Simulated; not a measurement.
Runs of the program on LaNiC2. It takes space group Amm2 (No. 38, orthorhombic). Conventional cell: a = 3.997 Å, b = 4.539 Å, c = 6.119 Å, α = 90.00°, β = 90.00°, γ = 90.00°. La (site symmetry mm2) is surrounded by 8 C at 2.80 to 2.83 Å and 6 Ni at 3.10 to 3.11 Å. Around Ni (site symmetry mm2) lie 4 C at 1.97 to 2.02 Å. C (site symmetry m) has 1 C at 1.36 Å as nearest neighbours. The cell is a database's computed one.

| task | level | spin | U | cell | k mesh | cutoff (eV) | points for each segment of the path | atoms under strain | hubbard projectors | double counting | gap on the mesh (eV) | pressure (GPa) | moment (μB) | largest force (eV/Å) |
| --- | --- | --- | --- | --- | --- | --- | --- | --- | --- | --- | --- | --- | --- | --- |
| single point | PBE | collinear, ferromagnetic start | - | as given | 7 × 7 × 7 | 250 | - | - | - | - | none | 1.3 | 0.00 | 0.67 |
| relaxation of cell and atoms | PBEsol | collinear, ferromagnetic start | - | relaxed | 7 × 7 × 7 | 420 | - | - | - | - | - | 0.0 | 0.00 | 0.01 |
| band structure | PBE | non-collinear, ferromagnetic start, SOC | - | as given | 7 × 7 × 7 | 420 | 14 | - | - | - | none | 1.5 | 0.00 | 0.12 |
| elastic constants | LDA | collinear, ferromagnetic start | - | as given | 6 × 6 × 6 | 420 | - | relaxed | - | - | none | -7.3 | 0.00 | - |
| band structure | PBEsol+U | collinear, ferromagnetic start | La f U = 8 eV, Ni d U = 1 eV | as given | 7 × 7 × 7 | 420 | 14 | - | ortho-atomic (the default) | fll (the default) | none | (a) | 0.00 | 0.08 |
| band structure | r2SCAN | collinear, ferromagnetic start | - | as given | 7 × 7 × 7 | 500 | 14 | - | - | - | none | (b) | 0.00 | 0.12 |
| single point | PBE | collinear, ferromagnetic start | - | as given | 9 × 10 × 10 | 420 | - | - | - | - | none | (c) | 0.00 | 0.13 |
| band structure | r2SCAN+U | collinear, ferromagnetic start | La f U = 6 eV, Ni d U = 5.3 eV | as given | 7 × 7 × 7 | 500 | 14 | - | ortho-atomic (the default) | fll (the default) | none | 3.1 | 0.00 | 0.56 |

Alike in all rows: potentials or basis built-in PAW; smearing fermi-dirac 0.05 eV.

**Question.** Fill in the values left out.

**Answer.** (a) -1.2; (b) 0.1; (c) 1.6.

Caveats: the starting moments weren't kept (some runs); the PAW data sets come from PBE, with cores solved anew for the run's functional, which leaves a small shift of forces and pressure (some runs); the magnetic or orbital state may not be the lowest (some runs); spin-orbit coupling is left out, which moves the levels of the heavy elements (some runs); the U is typed as a test and isn't derived for this compound (some runs); the pressure holds a Pulay correction of +56.9 GPa for the finite cutoff (some runs); the cutoff lies under the one recommended for these potentials (some runs).

A k mesh can miss the band edges, and rows without SOC leave out spin-orbit coupling on La.

A gap of «none» marks a metal or a gap under the smearing width.

Wall time of the runs with 4 atoms in the input: PBE single point (2 runs), 6 to 32 s each; PBEsol+U band structure, 39 s; r2SCAN band structure, 78 s; PBEsol cell relaxation, 1.8 min; PBE band structure with spin-orbit coupling, 2.4 min; r2SCAN+U band structure, 2.8 min; LDA elastic-constant run, 4.6 min. They ran on 2 threads of Arm Neoverse V2. Launch command: `dft run input.yaml --threads 2 --pin off --max-ram 5120MiB --backend cpu --events-out ev --progress --plain --runs-dir out`. This isn't a like-for-like benchmark. The hosts were shared, so the times are rough. The program was a development build.
